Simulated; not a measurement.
Structure: a 7-atom cell of MgAl2S4 (R-3m) from a materials database, at its r2SCAN+rVV10 minimum. Space group R-3m (No. 166), trigonal; a = 3.685 Å, c = 36.638 Å in the conventional setting, 20.52 Å³ an atom. Mg has 6 S at 2.53 Å; Al has 4 S at 2.16–2.33 Å; S has 3 Al at 2.33 Å; S has 1 Al at 2.16 Å and 3 Mg at 2.53 Å.

```cif
data_structure
_symmetry_space_group_name_H-M 'R-3m:H'
_symmetry_Int_Tables_number 166
_cell_length_a 3.6852
_cell_length_b 3.6852
_cell_length_c 36.6378
_cell_angle_alpha 90.000
_cell_angle_beta 90.000
_cell_angle_gamma 120.000
_cell_volume 430.89
loop_
_atom_site_label
_atom_site_type_symbol
_atom_site_symmetry_multiplicity
_atom_site_Wyckoff_symbol
_atom_site_fract_x
_atom_site_fract_y
_atom_site_fract_z
_atom_site_occupancy
Mg1 Mg 3 a 0.00000 0.00000 0.00000 1
Al1 Al 6 c 0.00000 0.00000 0.23688 1
S1 S 6 c 0.00000 0.00000 0.12241 1
S2 S 6 c 0.00000 0.00000 0.29572 1
```

The questions ask for values computed with a plane-wave code on this geometry. Calculated for a static, non-magnetic cell.

Problem. What gap does PBE give, and where are the band edges?

Solution. With PBE the valence top lies at Γ and the conduction bottom at L, 2.04 eV higher; the smallest vertical gap, at Γ, is 2.12 eV.

Problem. How does the gap change from PBE to r2SCAN (8×8×8)?

Solution. r2SCAN gives an indirect gap of 2.49 eV, from Γ to L; the least direct gap is 2.77 eV at Γ. The gap differs by +0.45 eV from PBE's.

Problem. Estimate the gap with HSE06 on 4×4×4.

Solution. HSE06 gives an indirect gap of 2.99 eV, from Γ to L; the least direct gap is 3.19 eV at Γ. The gap differs by +0.95 eV from PBE's.

Problem. What do these levels agree on?

Solution. r2SCAN covers 47 % of the step from PBE to HSE06, while HSE06 needs about 11 times r2SCAN's rough cost (on a coarser mesh). All these functionals give a gap of the same kind, indirect.

Run times: 6 timed runs behind this (inputs of 7 atoms) took 5.8 s to 1.9 min of wall time each (median 50 s), on 4 threads of Arm Neoverse V1. For example: PBE band structure, 5.8 s; r2SCAN single point, 10 s; r2SCAN+rVV10 relaxation, 68 s; HSE06 single point, 1.9 min. Launch command: `dft run input.yaml --threads 4 --pin off --max-ram 5529MiB --backend cpu --events-out ev --progress --plain --runs-dir out`. This isn't a like-for-like benchmark. The hosts were shared with other jobs. The program was a development build.
